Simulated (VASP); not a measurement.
# PrN (Fm-3m) in VASP: single point with PBE

Aim: the single point of PrN with PBE.

Program: VASP 6.6.1. These are calculated values, not measurements. Logs are shortened: lines on timing, memory, paths and dates and some standing lists are left out, and cuts for length are marked.

## 1. The crystal as given

It takes space group Fm-3m (No. 225, cubic). Conventional cell: a = 5.150 Å, b = 5.150 Å, c = 5.150 Å, α = 90.00°, β = 90.00°, γ = 90.00°. Around N (site symmetry m-3m) lie 6 Pr at 2.58 Å. Pr (site symmetry m-3m) has 6 N at 2.58 Å as nearest neighbours.

## 2. Single point, PBE, collinear spin, typed start

INCAR

```
SYSTEM = PrN
  ALGO = Normal
  EDIFF = 1E-6
  ENCUT = 520
  GGA = PE
  ISIF = 2
  ISMEAR = -1
  ISPIN = 2
  LASPH = .TRUE.
  LCHARG = .FALSE.
  LMAXMIX = 6
  LORBIT = 11
  LREAL = .FALSE.
  LWAVE = .FALSE.
  MAGMOM = 0 2
  NBANDS = 20
  NELM = 150
  PREC = Accurate
  SIGMA = 0.05
```

KPOINTS

```
k-points
0
G
  7 7 7
  0 0 0
```

POSCAR

```
PrN
1.0
    0.0000000000      2.5750000000      2.5750000000
    2.5750000000      0.0000000000      2.5750000000
    2.5750000000      2.5750000000      0.0000000000
N Pr
1 1
Direct
    0.5000000000      0.5000000000      0.5000000000
    0.0000000000      0.0000000000      0.0000000000
```

Potentials or basis: VASP PAW PBE potentials, release 64 (N, Pr).

The run is started by

```bash
$ cat potpaw_PBE.64/N/POTCAR potpaw_PBE.64/Pr/POTCAR > POTCAR
$ mpirun -np 1 vasp_std > vasp.out
```

OUTCAR:

```text
SYSTEM = PrN
   EDIFF = 1E-6
   ENCUT = 520
   GGA = PE
   ISIF = 2
   ISMEAR = -1
   ISPIN = 2
   LASPH = .TRUE.
   LORBIT = 11
   LREAL = .FALSE.
   NELM = 150
   PREC = Accurate

 ion  position               nearest neighbor table
   1  0.500  0.500  0.500-   2 2.58   2 2.58   2 2.58   2 2.58   2 2.58   2 2.58
   2  0.000  0.000  0.000-   1 2.58   1 2.58   1 2.58   1 2.58   1 2.58   1 2.58

  LATTYP: Found a face centered cubic cell.
 ALAT       =     5.1500000000

  Lattice vectors:

 A1 = (   0.0000000000,   2.5750000000,   2.5750000000)
 A2 = (   2.5750000000,   0.0000000000,   2.5750000000)
 A3 = (   2.5750000000,   2.5750000000,   0.0000000000)

Analysis of symmetry for initial positions (statically):
=====================================================================
 Subroutine PRICEL returns:
 Original cell was already a primitive cell.

 Routine SETGRP: Setting up the symmetry group for a
 face centered cubic supercell.

 Subroutine GETGRP returns: Found 48 space group operations
 (whereof 48 operations were pure point group operations)
 out of a pool of 48 trial point group operations.

The static configuration has the point symmetry O_h .

Analysis of symmetry for dynamics (positions and initial velocities):
=====================================================================
 Subroutine PRICEL returns:
 Original cell was already a primitive cell.

 Routine SETGRP: Setting up the symmetry group for a
 face centered cubic supercell.

 Subroutine GETGRP returns: Found 48 space group operations
 (whereof 48 operations were pure point group operations)
 out of a pool of 48 trial point group operations.

The dynamic configuration has the point symmetry O_h .

Analysis of structural, dynamic, and magnetic symmetry:
=====================================================================
 Subroutine PRICEL returns:
 Original cell was already a primitive cell.

 Routine SETGRP: Setting up the symmetry group for a
 face centered cubic supercell.

 Subroutine GETGRP returns: Found 48 space group operations
 (whereof 48 operations were pure point group operations)
 out of a pool of 48 trial point group operations.

The overall configuration has the point symmetry O_h .

 Subroutine INISYM returns: Found 48 space group operations
 (whereof 48 operations are pure point group operations),
 and found     1 'primitive' translations

----------------------------------------------------------------------------------------

                                     Primitive cell

  volume of cell :      34.1477

  direct lattice vectors                    reciprocal lattice vectors
     0.000000000  2.575000000  2.575000000    -0.194174757  0.194174757  0.194174757
     2.575000000  0.000000000  2.575000000     0.194174757 -0.194174757  0.194174757
     2.575000000  2.575000000  0.000000000     0.194174757  0.194174757 -0.194174757

  length of vectors
     3.641599923  3.641599923  3.641599923     0.336320545  0.336320545  0.336320545

  position of ions in fractional coordinates (direct lattice)
     0.500000000  0.500000000  0.500000000
     0.000000000  0.000000000  0.000000000

  ion indices of the primitive-cell ions
   primitive index   ion index
                 1           1
                 2           2

----------------------------------------------------------------------------------------

 KPOINTS: k-points

Automatic generation of k-mesh.
 Grid dimensions read from file:
 generate k-points for:    7    7    7

 Generating k-lattice:

  Cartesian coordinates                     Fractional coordinates (reciprocal lattice)
    -0.027739251  0.027739251  0.027739251     0.142857143  0.000000000  0.000000000
     0.027739251 -0.027739251  0.027739251     0.000000000  0.142857143  0.000000000
     0.027739251  0.027739251 -0.027739251     0.000000000  0.000000000  0.142857143

  Length of vectors
     0.048045792  0.048045792  0.048045792

  Shift w.r.t. Gamma in fractional coordinates (k-lattice)
     0.000000000  0.000000000  0.000000000

 Subroutine IBZKPT returns following result:
 ===========================================

 Found     20 irreducible k-points:

 Following reciprocal coordinates:
            Coordinates               Weight
  0.000000  0.000000  0.000000      1.000000
  0.142857  0.000000  0.000000      8.000000
  0.285714  0.000000  0.000000      8.000000
  0.428571  0.000000  0.000000      8.000000
  0.142857  0.142857  0.000000      6.000000
  0.285714  0.142857  0.000000     24.000000
[... 12 lines left out ...]
 -0.428571  0.428571  0.142857     24.000000
 -0.285714  0.428571  0.142857     24.000000
   k-points           NKPTS =     20   k-points in BZ     NKDIM =     20   number of bands    NBANDS=     20
   number of dos      NEDOS =    301   number of ions     NIONS =      2
   total plane-waves  NPLWV =  21952
   dimension x,y,z NGX =    28 NGY =   28 NGZ =   28
   dimension x,y,z NGXF=    56 NGYF=   56 NGZF=   56
   ions per type =               1   1
   NGX,Y,Z   is equivalent  to a cutoff of  12.78, 12.78, 12.78 a.u.
   NGXF,Y,Z  is equivalent  to a cutoff of  25.57, 25.57, 25.57 a.u.
 SYSTEM =  PrN
   PREC   = accura    normal or accurate (medium, high low for compatibility)
   ISTART =      0    job   : 0-new  1-cont  2-samecut
   ICHARG =      2    charge: 1-file 2-atom 10-const
   ISPIN  =      2    spin polarized calculation?
   LNONCOLLINEAR =      F non collinear calculations
   LSORBIT =      F    spin-orbit coupling
   LASPH  =      T    aspherical Exc in radial PAW
   ENCUT  =  520.0 eV  38.22 Ry    6.18 a.u.   6.77  6.77  6.77*2*pi/ulx,y,z
   NELM   =    150;   NELMIN=  2; NELMDL= -5     # of ELM steps
   EDIFF  = 0.1E-05   stopping-criterion for ELM
   LREAL  =      F    real-space projection
   EDIFFG = 0.1E-04   stopping-criterion for IOM
   NSW    =      0    number of steps for IOM
   IBRION =     -1    ionic relax: 0-MD 1-quasi-New 2-CG
   NFREE  =      0    steps in history (QN), initial steepest desc. (CG)
   ISIF   =      2    stress and relaxation
   ISYM   =      2    0-nonsym 1-usesym 2-fastsym
   POTIM  = 0.5000    time-step for ionic-motion
   TEBEG  =    0.0;   TEEND  =   0.0 temperature during run
   PSTRESS=    0.0 pullay stress
   NELECT =      18.0000    total number of electrons
   NUPDOWN=      -1.0000    fix difference up-down
   EMIN   =  10.00;   EMAX   =-10.00  energy-range for DOS
   EFERMI =   0.00;   METHOD = LEGACY
   ISMEAR =    -1;   SIGMA  =   0.05  broadening in eV -4-tet -1-fermi 0-gaus
   EFERMI_NEDOS =   21; number of points for ismear=-14 and -15
   IALGO  =     38    algorithm
   IMIX   =      4    mixing-type and parameters
     AMIX     =   0.40;   BMIX     =  1.00
     AMIX_MAG =   1.60;   BMIX_MAG =  1.00
  volume/ion in A,a.u.               =      17.07       115.22
  Fermi-wavevector in a.u.,A,eV,Ry     =   1.322447  2.499063 23.794785  1.748867
  Thomas-Fermi vector in A             =   2.452128
   LORBIT       =     11    0 simple, 1 ext, 2 COOP (PROOUT), +10 PAW based schemes
   GGA     = PE    functional components
   LHFCALC =     F    Hartree Fock is set to
   AEXX    =    0.0000 exact exchange contribution
   IVDW    =     0    specifies the selected vdW correction
   LEPSILON=     F    determine dielectric tensor
   LRPA    =     F    only Hartree local field effects (RPA)
 spin polarized calculation
  energy-cutoff  :      520.00
  volume of cell :       34.15
 maximum number of plane-waves:       941
   NGX = 13   NGY = 13   NGZ = 13

 number of electron      18.0000002 magnetization       0.0242945

 number of electron      18.0000003 magnetization      -0.0083595

 Free energy of the ion-electron system (eV)
  ---------------------------------------------------
  ext. energy  EPLUGINS =         0.00000000
  ---------------------------------------------------
  free energy    TOTEN  =       -16.29145644 eV

  energy without entropy =      -16.19674538  energy(sigma->0) =      -16.24410091

 E-fermi :   7.0337     XC(G=0): -11.3037

 val. band max:        7.0296821045   @ k =  -0.4286   0.1429   0.0000
 cond. band min:       7.0360740652   @ k =  -0.2857   0.2857   0.0000
 fundamental gap:      0.0063919607
 Fermi energy:         7.0336635137

 spin component 1

 k-point     1 :       0.0000    0.0000    0.0000
  band No.  band energies     occupation
      1     -28.4746      1.00000
      2      -9.7834      1.00000
      3      -9.7834      1.00000
      4      -9.7834      1.00000
      5      -6.0521      1.00000
      6       5.2292      1.00000
[... 12 lines left out ...]
     19      10.2364      0.00000
     20      11.3441      0.00000

 k-point     2 :       0.1429    0.0000    0.0000
  band No.  band energies     occupation
      1     -28.4398      1.00000
      2     -10.2567      1.00000
      3      -9.8067      1.00000
      4      -9.8067      1.00000
      5      -5.5969      1.00000
      6       4.7303      1.00000
[... 12 lines left out ...]
     19      11.2317      0.00000
     20      12.3737      0.00000
[... 372 lines left out ...]
      2     -11.0168      1.00000
      3     -10.4267      1.00000
      4     -10.3605      1.00000
      5      -5.5403      1.00000
      6       4.6200      1.00000
[... 12 lines left out ...]
     19      14.2535      0.00000
     20      14.7609      0.00000

 k-point    20 :      -0.2857    0.4286    0.1429
  band No.  band energies     occupation
      1     -28.2300      1.00000
      2     -10.8742      1.00000
      3     -10.7626      1.00000
      4     -10.3055      1.00000
      5      -5.2903      1.00000
      6       4.1253      1.00000
[... 12 lines left out ...]
     19      14.1183      0.00000
     20      15.5077      0.00000
 Fermi energy:         7.0336635137

 spin component 2

 k-point     1 :       0.0000    0.0000    0.0000
  band No.  band energies     occupation
      1     -28.4785      1.00000
      2      -9.7832      1.00000
      3      -9.7832      1.00000
      4      -9.7832      1.00000
      5      -6.0600      1.00000
      6       5.2490      1.00000
[... 12 lines left out ...]
     19      10.2656      0.00000
     20      11.3933      0.00000

 k-point     2 :       0.1429    0.0000    0.0000
  band No.  band energies     occupation
      1     -28.4437      1.00000
      2     -10.2559      1.00000
      3      -9.8065      1.00000
      4      -9.8065      1.00000
      5      -5.6064      1.00000
      6       4.7413      1.00000
[... 12 lines left out ...]
     19      11.2573      0.00000
     20      12.4185      0.00000
[... 373 lines left out ...]
      3     -10.4262      1.00000
      4     -10.3601      1.00000
      5      -5.5490      1.00000
      6       4.6146      1.00000
[... 12 lines left out ...]
     19      14.2185      0.00000
     20      14.8119      0.00000

 k-point    20 :      -0.2857    0.4286    0.1429
  band No.  band energies     occupation
      1     -28.2342      1.00000
      2     -10.8730      1.00000
      3     -10.7618      1.00000
      4     -10.3052      1.00000
      5      -5.3001      1.00000
      6       4.1235      1.00000
[... 12 lines left out ...]
     19      14.0848      0.00000
     20      15.5601      0.00000

------------------------ aborting loop because EDIFF is reached ----------------------------------------

  FORCE on cell =-STRESS in cart. coord.  units (eV):
  Direction    XX          YY          ZZ          XY          YZ          ZX
  --------------------------------------------------------------------------------------
  -------------------------------------------------------------------------------------
  Total       -2.4145552     -2.4145552     -2.4145552      0.0000000      0.0000000     -0.0000000
  in kB     -113.2885496   -113.2885496   -113.2885496      0.0000000      0.0000000     -0.0000000
  external PRESSURE =    -113.2885496 kB  Pullay stress =       0.0000000 kB

 VOLUME and BASIS-vectors are now :
 -----------------------------------------------------------------------------
  energy-cutoff  :      520.00
  volume of cell :       34.15
      direct lattice vectors                 reciprocal lattice vectors
     0.000000000  2.575000000  2.575000000    -0.194174757  0.194174757  0.194174757
     2.575000000  0.000000000  2.575000000     0.194174757 -0.194174757  0.194174757
     2.575000000  2.575000000  0.000000000     0.194174757  0.194174757 -0.194174757

 POSITION                                       TOTAL-FORCE (eV/Angst)
 -----------------------------------------------------------------------------------
      2.57500      2.57500      2.57500        -0.000000     -0.000000     -0.000000
      0.00000      0.00000      0.00000         0.000000      0.000000      0.000000
 -----------------------------------------------------------------------------------
    total drift:                                0.000000      0.000000      0.000000

  FREE ENERGIE OF THE ION-ELECTRON SYSTEM (eV)
  ---------------------------------------------------
  free  energy   TOTEN  =       -16.2914564369 eV

  energy  without entropy=      -16.1967453798  energy(sigma->0) =      -16.24410091

 total charge

# of ion       s       p       d       f       tot
--------------------------------------------------
    1        1.265   2.318   0.000   0.000   3.582
    2        1.948   5.370   0.588   1.933   9.839
--------------------------------------------------
tot          3.213   7.688   0.588   1.933  13.421

 magnetization (x)

# of ion       s       p       d       f       tot
--------------------------------------------------
    1        0.000  -0.006   0.000   0.000  -0.006
    2        0.000   0.002   0.007  -0.023  -0.013
--------------------------------------------------
tot          0.000  -0.004   0.007  -0.023  -0.019
```

It took 1.7 min on 1 thread of Intel Xeon Platinum 8259CL at 2.50GHz (Skylake/Cascade Lake), shared host; peak memory 0.2 GiB.

What came out:

* Free energy: -16.2915 eV
* Pressure: -11.3 GPa
* Band gap on the k mesh: none (metal or under the smearing width)
* Net moment: -0.01 μB per cell
* Valence electrons inside the program's atomic spheres: N 3.58; Pr 9.84

Caveat: the magnetic or orbital state may not be the lowest; spin-orbit coupling is left out, which moves the levels of the heavy elements; without U or exact exchange the f levels are misplaced, which can shift volumes. The state reached can hang on the start; a lower one may exist.
